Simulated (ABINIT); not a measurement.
Al2O3:

```
CELL_PARAMETERS angstrom
1.50084 0.86651 5.76671
-1.50084 0.86651 5.76671
0.00000 -1.73302 5.76671
ATOMIC_POSITIONS crystal
Al 0.30674 0.30674 0.30674
Al 0.80706 0.80706 0.80706
O 0.19349 0.19349 0.19349
O 0.41788 0.41788 0.41788
O 0.97183 0.97183 0.97183
```

Measurements of this composition are mostly on another form, of space group No. 167.

Program: ABINIT 10.8.3 (patched build). Alike in all runs: task band structure; no spin polarisation; cell as given; smearing fermi-dirac 0.05 eV.

Question: Order these runs on this cell by their pressure, lowest first.
A. level r2SCAN; potentials or basis JTH PAW PBE v2.0; k mesh 8 × 8 × 8; cutoff (eV) 762; fine-grid cutoff 1360.57 eV
B. level LDA; potentials or basis JTH PAW LDA v2.0; k mesh 10 × 10 × 10; cutoff (eV) 626; fine-grid cutoff 1224.51 eV
C. level PBEsol; potentials or basis JTH PAW PBE v2.0; k mesh 10 × 10 × 10; cutoff (eV) 626; fine-grid cutoff 1224.51 eV

Answer: B (-4.4 GPa), A (0.4 GPa), C (3.7 GPa).

Caveats: the atomic spheres overlap; the PAW data sets were made with another functional, which shifts forces and pressure a little (some runs).

Wall time of the runs with 5 atoms in the input: LDA band structure, 2.9 min; PBEsol band structure, 3.1 min; r2SCAN band structure, 11 min. They ran on one thread of AMD EPYC 9R45 (Zen 5). Launch command: `abinit run.abi > log 2>&1`. This isn't a like-for-like benchmark. The hosts were shared with other jobs, which can slow a run.
